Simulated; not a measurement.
# NbRh (Pmma): notebook

One crystal, NbRh, is run at these levels: PBEsol; tasks: relaxation of cell and atoms.

All numbers are computed with an electronic-structure code; they aren't measurements. Logs are shortened: lines on timing, memory, paths and dates and some standing lists are left out, and cuts for length are marked.

### Step 1. The crystal as given

Symmetry: Pmma, No. 51, orthorhombic system. Conventional cell: a = 4.510 Å, b = 2.813 Å, c = 4.808 Å, α = 90.00°, β = 90.00°, γ = 90.00°. Rh (site symmetry mm2) has 8 Nb at 2.74 to 2.83 Å and 4 Rh at 2.80 to 2.81 Å as nearest neighbours. Around Nb (site symmetry mm2) lie 8 Rh at 2.74 to 2.83 Å and 4 Nb at 2.81 to 2.85 Å.

### Step 2. Relaxation of cell and atoms, PBEsol, target pressure 10 GPa, at which the enthalpy is minimised

Input file input.yaml:

```yaml
crystal:
  lattice:
    - [4.51, 0.0, 0.0]
    - [0.0, 2.813, 0.0]
    - [0.0, 0.0, 4.808]
  atoms:
    - { symbol: Rh, position: [0.75, 0.5, 0.328] }
    - { symbol: Rh, position: [0.25, 0.5, 0.672] }
    - { symbol: Nb, position: [0.75, 0.0, 0.818] }
    - { symbol: Nb, position: [0.25, 0.0, 0.182] }
hamiltonian:
  xc: pbesol
  pseudopotentials: { kind: paw }
kpoints:
  mp_grid: { grid: [6, 9, 6] }
scf:
  occupations: { method: fermi_dirac, width: 0.05 }
output:
  forces: true
  stress: true
  eigenvalues: true
relax:
  f_tol: 0.01
  max_steps: 40
  cell: { stress_tol: 0.05, p_target: 10.0 }
```

Potentials or basis: built-in PAW.

The run is started by

```
> dft run input.yaml --threads 2 --pin off --max-ram 5632MiB --backend cpu --events-out ev --progress --plain --runs-dir out
```

The program printed:

```text
Warning: RAYON_NUM_THREADS=2 ignored (pool sized by the plan → 2); use --threads N
Engine: dft, aarch64-unknown-linux-gnu
Pseudopotentials: kind: paw
Pseudopotential: Rh, paw, valence charge 17, recommended cutoff 420 eV (normal), Rh.paw
Pseudopotential: Nb, paw, valence charge 13, recommended cutoff 420 eV (normal), Nb.paw
Functional definition: PBEsol
  exchange = pbesol_x
  correlation = pbesol_c
Crystal: 4 atoms, lattice volume = 60.997 Å³
Basis set: ecut = 420 eV, 1183 PW (Γ), exchange–correlation on 64×40×72 points (8 copies of the dense FFT grid, shifted against one another)
Bands: 36, of which v1, the nominal top of the filled ones, is band 30 counted from 1 (29 counted from 0)
Symmetry: 8 space group operations
Space group: Pmma (ITA 51), of the structure as read, at distance tolerance 3.9e-5 Å
k-points: 80 of 324
Non-local potential: Rh, projectors of the file, l = 0: 3, l = 1: 2, l = 2: 2, l = 3: 1
Non-local potential: Nb, projectors of the file, l = 0: 3, l = 1: 2, l = 2: 2, l = 3: 1
PAW form: soft (Blöchl's): semilocal exchange-correlation on the pseudo side does not see the compensation charge
PAW frozen core: Rh, regenerated for the run's functional, and the local potential with it (the file was generated under x = pbe(κ = 0.804, μ = 0.2195149727645171), c = pbe(β = 0.06672455060314922))
PAW frozen core: Nb, regenerated for the run's functional, and the local potential with it (the file was generated under x = pbe(κ = 0.804, μ = 0.2195149727645171), c = pbe(β = 0.06672455060314922))
PAW one-centre angular grid: Rh, 590 points (default); XC on 64 Gauss nodes
PAW one-centre angular grid: Nb, 590 points (default); XC on 64 Gauss nodes
Initial density: superposition of atomic densities (neutral atoms: chi_scale 0, normalization atom), corrected by the library's trained network
Initial wavefunctions: pseudopotential atomic-orbital guess
Functional: x = pbesol(κ = 0.804, μ = 0.12345679012345678), c = pbesol(β = 0.046)
SCF iter   1: F=—  HF=-21669.942635 eV  |F-HF|=—  |Δ(HF+E_count)|=         —  Δρ=8.01e-3  dr2=2.33e-2  ethr=1.77e-3  ⟨swp⟩=5.4  Hψ=9492  notcnv=0
preconditioner: auto → Kerker (q_TF=auto, 2.721 Å⁻¹)  [metal: Δε(μ)=0.006 eV  Ē_g=4.722 eV  σ=0.050 eV  W_gap=0.03  n_scr=20 (ndim 8)  ℏωp=25.2 eV  f_vac=0.000  D(μ)=4.62/eV (n_scr^D=46)]
SCF iter   2: F=—  HF=-21669.941079 eV  |F-HF|=—  |Δ(HF+E_count)|=   1.56e-3  Δρ=4.12e-3  dr2=7.48e-3  ethr=3.89e-5  ⟨swp⟩=1.9  Hψ=3935  notcnv=0
SCF iter   3: F=—  HF=-21669.939708 eV  |F-HF|=—  |Δ(HF+E_count)|=   1.37e-3  Δρ=6.08e-4  dr2=1.72e-4  ethr=1.25e-5  ⟨swp⟩=2.1  Hψ=4000  notcnv=0
SCF iter   4: F=—  HF=-21669.939686 eV  |F-HF|=—  |Δ(HF+E_count)|=   2.15e-5  Δρ=1.37e-4  dr2=9.40e-6  ethr=2.86e-7  ⟨swp⟩=2.1  Hψ=3969  notcnv=0
SCF iter   5: F=—  HF=-21669.939701 eV  |F-HF|=—  |Δ(HF+E_count)|=   1.50e-5  Δρ=3.59e-5  dr2=7.68e-7  ethr=1.57e-8  ⟨swp⟩=2.3  Hψ=4205  notcnv=0
SCF iter   6: F=-21669.939701 eV  HF=-21669.939701 eV  |F-HF|=2.09e-8  |Δ(HF+E_count)|=   1.44e-7  Δρ=8.61e-6  dr2=4.09e-8  ethr=1.67e-10  ⟨swp⟩=5.3  Hψ=11347  notcnv=0
SCF 1 converged in 6 iterations: F = -21669.939701 eV  dr2 = 4.09e-8
relax step   1: F+E_penalty+E_count = -21669.93970109 eV  Δ(F+E_penalty+E_count) = +0.000e0 eV  max|allowed force component| = 6.575e-1 eV/Å  Δτ_max = 0.0000 Å  P = +1.644 GPa  Ω = 60.997 Å³  (6 SCF iters, dr2 threshold 1.00e-7 eV, accepted)
Crystal: 4 atoms, lattice volume = 55.811 Å³
Basis set: ecut = 420 eV, 1097 PW (Γ), exchange–correlation on 64×40×72 points (8 copies of the dense FFT grid, shifted against one another)
Initial density: handed on by an earlier stage of this run
Initial wavefunctions: those handed on with the density
iter 1 solved again at ethr=1.01e-3 eV; its pass at ethr=3.10e-3 eV (dr2=6.08e-1 eV) is discarded
SCF iter   1: F=—  HF=-21669.582495 eV  |F-HF|=—  |Δ(HF+E_count)|=         —  Δρ=3.25e-2  dr2=6.13e-1  ethr=1.01e-3  ⟨swp⟩=1.0  Hψ=14503  notcnv=0
preconditioner: auto → Kerker (q_TF=auto, 2.761 Å⁻¹)  [metal: Δε(μ)=0.021 eV  Ē_g=5.206 eV  σ=0.050 eV  W_gap=0.11  n_scr=20 (ndim 8)  ℏωp=26.3 eV  f_vac=0.000  D(μ)=3.29/eV (n_scr^D=38)]
SCF iter   2: F=—  HF=-21669.484320 eV  |F-HF|=—  |Δ(HF+E_count)|=   9.82e-2  Δρ=1.61e-2  dr2=1.42e-1  ethr=1.01e-3  ⟨swp⟩=2.0  Hψ=3254  notcnv=0
SCF iter   3: F=—  HF=-21669.452649 eV  |F-HF|=—  |Δ(HF+E_count)|=   3.17e-2  Δρ=3.98e-3  dr2=3.25e-3  ethr=2.37e-4  ⟨swp⟩=2.1  Hψ=4459  notcnv=0
SCF iter   4: F=—  HF=-21669.452655 eV  |F-HF|=—  |Δ(HF+E_count)|=   6.26e-6  Δρ=4.98e-4  dr2=1.06e-4  ethr=5.41e-6  ⟨swp⟩=2.0  Hψ=5130  notcnv=0
SCF iter   5: F=—  HF=-21669.452660 eV  |F-HF|=—  |Δ(HF+E_count)|=   4.77e-6  Δρ=3.15e-4  dr2=2.30e-5  ethr=1.76e-7  ⟨swp⟩=2.0  Hψ=5276  notcnv=0
SCF iter   6: F=—  HF=-21669.452659 eV  |F-HF|=—  |Δ(HF+E_count)|=   1.23e-6  Δρ=6.80e-5  dr2=1.98e-6  ethr=3.83e-8  ⟨swp⟩=2.2  Hψ=4778  notcnv=0
SCF iter   7: F=-21669.452658 eV  HF=-21669.452659 eV  |F-HF|=2.03e-7  |Δ(HF+E_count)|=   2.96e-7  Δρ=2.44e-5  dr2=2.62e-7  ethr=6.67e-10  ⟨swp⟩=5.3  Hψ=11655  notcnv=0
[... 68 lines left out ...]
iter 5 did not close the SCF: its close was put off for the readings that it lacked (scf_convergence_deferred on its scf_iter line)
SCF iter   5: F=-21669.951839 eV  HF=-21669.951839 eV  |F-HF|=7.28e-12  |Δ(HF+E_count)|=  1.09e-11  Δρ=6.25e-8  dr2=1.96e-12  ethr=1.00e-12  ⟨swp⟩=1.0  Hψ=2880  notcnv=0
iter 6 did not close the SCF: its close was put off for the readings that it lacked (scf_convergence_deferred on its scf_iter line)
SCF iter   6: F=-21669.951839 eV  HF=-21669.951839 eV  |F-HF|=3.64e-12  |Δ(HF+E_count)|=    0.00e0  Δρ=1.55e-8  dr2=1.55e-13  ethr=1.00e-12  ⟨swp⟩=1.0  Hψ=2880  notcnv=0
iter 7 did not close the SCF: its close was put off for the readings that it lacked (scf_convergence_deferred on its scf_iter line)
SCF iter   7: F=-21669.951839 eV  HF=-21669.951839 eV  |F-HF|=7.28e-12  |Δ(HF+E_count)|=  7.28e-12  Δρ=3.84e-9  dr2=1.04e-14  ethr=1.00e-12  ⟨swp⟩=1.0  Hψ=2880  notcnv=0
SCF iter   8: F=-21669.951839 eV  HF=-21669.951839 eV  |F-HF|=7.28e-12  |Δ(HF+E_count)|=  1.09e-11  Δρ=1.12e-9  dr2=2.72e-16  ethr=1.00e-12  ⟨swp⟩=1.0  Hψ=6080  notcnv=0
SCF 7 converged in 8 iterations: F = -21669.951839 eV  dr2 = 2.72e-16
relax step   7: F+E_penalty+E_count = -21669.95183886 eV  Δ(F+E_penalty+E_count) = +6.508e-4 eV  max|allowed force component| = 1.876e-3 eV/Å  Δτ_max = 0.0000 Å  P = +10.025 GPa  Ω = 59.252 Å³  stress off target by 4.26e-2 GPa  SCF on the basis re-selected at this cell (its energy is not comparable with the rows above)  (8 SCF iters)
basis re-selected at this cell: Δ(F+E_penalty+E_count) = +6.508e-4 eV, ΔP = +0.000 GPa vs the last step (what re-selecting the basis moved, of the pressure what is left beyond the Pulay correction that the steps carried, after the strain that the cell walked since its last selection, with what the two solves' SCF thresholds leave and, on support functions, any second-order correction that the steps lacked; it is no measure of the basis error at this ecutwfc). The dense FFT grid was sized anew with the basis: this SCF ran on 30×20×36 points, the steps before it on 32×20×36, so part of this shift can come from that change (see relax.cell in the input reference). This SCF's stress stands 4.26e-2 GPa from its target on what of the cell is left free (relax.cell.stress_tol is 5.00e-2 GPa) and its largest allowed force component is 1.88e-3 eV/Å (relax.f_tol is 1.00e-2 eV/Å): within both
SCF converged after 8 iterations
Free energy (F): -21669.951839 eV
Harris-Foulkes:  -21669.951839 eV  (|F-HF|=7.28e-12)
Internal energy: -21669.916961 eV  (E = F + TS)
E sigma→0 (E₀):  -21669.934400 eV
Entropy (-TS):   -0.034878 eV (-8.719 meV/atom)
Fermi energy:    21.539284 eV
--- Per-component energies (eV) ---
  E_band       = -250.703548
  E_kinetic    = 1947.238138
  E_local      = -4624.841973  (includes V_loc(G=0)·N_el)
  E_nonlocal   = 954.758485
  E_hartree    = 1610.617656
  E_xc         = -794.893266
  E_vxc        = -987.178990  (∫ρ·V_xc dr)
  E_paw        = -13083.556502  (= ΣΔE_a)
  E_vpaw       = -761.916197  (= ΣTr[D̂ρ^β])
  E_aug_tail   = 0.001677  (compensation charges beyond the density's cutoff)
  E_ewald      = -7680.170993
  E_core_change = 0.929817  (= ΣΔE_core)
  E_smearing   = -0.034878  (= −TS)
  E_closure    = -0.000000  (closes the sum)
  Σ components = -21669.951839   (vs F -21669.951839, Δ=0.00e0)
--- Forces (eV/Å), atoms counted from 1 ---
  atom   1  Rh    -0.00000000     0.00000000     0.00009950
  atom   2  Rh     0.00000000    -0.00000000    -0.00009950
  atom   3  Nb     0.00000000    -0.00000000    -0.00187567
  atom   4  Nb    -0.00000000     0.00000000     0.00187567
  max |Σ_I F_I| component: 0.00e0 eV/Å
--- Stress (GPa, compression-positive) ---
       10.039922       0.000000       0.000000
        0.000000       9.992761      -0.000000
        0.000000      -0.000000      10.042647
  P = ⅓ Tr σ = 10.0251 GPa (100.251 kbar)
--- Band table (eV; the first three rows and the last of 80) ---
  k-point 0: bands = ["-56.9956", "-56.9767", "-33.1733", "-33.0768", "-25.0239", "-24.9635", "-24.8885", "-24.8819", "-24.7715", "-24.7508", "-9.5305", "-9.4573", "-9.1278", "-9.0504", "-8.5921", "-8.5202", "14.1851", "15.9447", "16.0090", "16.1807", "16.5685", "18.9029", "18.9427", "19.2397", "19.7230", "19.9900", "20.0153", "20.0977", "20.7950", "21.2840", "21.3944", "22.0894", "23.0277", "24.4012", "25.3902", "25.4020"]
  k-point 1: bands = ["-56.9955", "-56.9768", "-33.1737", "-33.0777", "-25.0228", "-24.9603", "-24.8896", "-24.8801", "-24.7712", "-24.7511", "-9.5273", "-9.4564", "-9.1466", "-9.0546", "-8.5930", "-8.5207", "14.4430", "16.0700", "16.1404", "16.3723", "16.6104", "18.8133", "18.9951", "19.3882", "19.6553", "19.8638", "19.9507", "20.0883", "20.6925", "20.9759", "21.1804", "21.9079", "22.3863", "25.0624", "25.2426", "25.3543"]
  k-point 2: bands = ["-56.9953", "-56.9770", "-33.1746", "-33.0796", "-25.0206", "-24.9537", "-24.8918", "-24.8766", "-24.7706", "-24.7515", "-9.5206", "-9.4524", "-9.1862", "-9.0632", "-8.5948", "-8.5217", "15.1290", "16.2441", "16.4562", "16.7081", "16.9084", "18.4880", "19.0952", "19.1288", "19.6081", "19.7508", "19.7927", "20.0841", "20.2860", "20.6085", "20.9392", "21.5888", "22.0475", "23.6027", "24.3793", "24.8127"]
  k-point 79: bands = ["-56.9591", "-56.9591", "-32.9723", "-32.9723", "-25.0649", "-25.0649", "-24.9709", "-24.9709", "-24.8399", "-24.8399", "-9.7540", "-9.7540", "-9.3854", "-9.3854", "-8.9249", "-8.9249", "16.0060", "16.0060", "16.1115", "16.1115", "17.4651", "17.4651", "17.5155", "17.5155", "20.3216", "20.3216", "22.0250", "22.0250", "22.4551", "22.4551", "23.5373", "23.5373", "23.9275", "23.9275", "25.4028", "25.4028"]
--- Relaxed structure (6 steps of the walk, 5 accepted, 1 SCFs on fresh bases) ---
  F+E_penalty+E_count = -21669.95183886 eV   max|allowed force component| = 1.876e-3 eV/Å   (the final SCF, on the basis selected at the relaxed cell)
  cell:  # Å, volume = 59.2516 Å³
    - [4.467470737928747, 1.0150122448854474e-32, 4.41309671689325e-34]
    - [6.330885687057126e-33, 2.7597028774683547, -3.026206046376395e-18]
    - [4.704693794860919e-34, -5.172413320646177e-18, 4.805917913530297]
  atoms:
    - { symbol: Rh, position: [0.75, 0.5, 0.3155061774636424] }
    - { symbol: Rh, position: [0.25, 0.5, 0.6844938225363576] }
    - { symbol: Nb, position: [0.75, -9.757809235631383e-19, 0.8077156378233273] }
    - { symbol: Nb, position: [0.25, 9.75780923563138e-19, 0.19228436217667264] }
```

Wall time 33 s (2 threads of Arm Neoverse V2, shared host); peak memory 0.44 GiB.

What came out:

```
Free energy                                            : -21669.9518 eV
Relaxed volume                                         : 14.81 Å³/atom
Relaxed cell                                           : a = 4.467 Å, b = 2.760 Å, c = 4.806 Å, α = 90.00°, β = 90.00°, γ = 90.00°
Space group after relaxing (to 0.05 Å)                 : Pmma (No. 51)
Energy change on relaxing (the enthalpy is what falls) : -3.0 meV/atom
Ionic steps                                            : 6
Pressure after relaxing                                : 10.0 GPa
Band gap on the k mesh                                 : none (metal or under the smearing width)
```

The path:
| step | energy change (eV) | largest force (eV/Å) | volume (Å³) |
| --- | --- | --- | --- |
| 1 | 0.0000 | 0.6575 | 61.00 |
| 2 | -0.0266 | 0.0221 | 59.51 |
| 3 | -0.0110 | 0.0080 | 59.23 |
| 4 | -0.0135 | 0.0026 | 59.26 |
| 5 | -0.0128 | 0.0019 | 59.25 |
| 6 | -0.0121 | 0.0019 | 59.25 |

Final structure:
```xyz
4
Lattice="4.4675 0.0000 0.0000 0.0000 2.7597 0.0000 0.0000 0.0000 4.8059" Properties=species:S:1:pos:R:3 pbc="T T T"
Rh    3.3506    1.3799    1.5163
Rh    1.1169    1.3799    3.2896
Nb    3.3506    0.0000    3.8818
Nb    1.1169    0.0000    0.9241
```

Caveat: the plane-wave basis is chosen anew once the cell has moved, so the energies of steps on either side of that aren't comparable; the PAW data sets come from PBE, with cores solved anew for the run's functional, which leaves a small shift of forces and pressure.

[end of part 1 of 2]
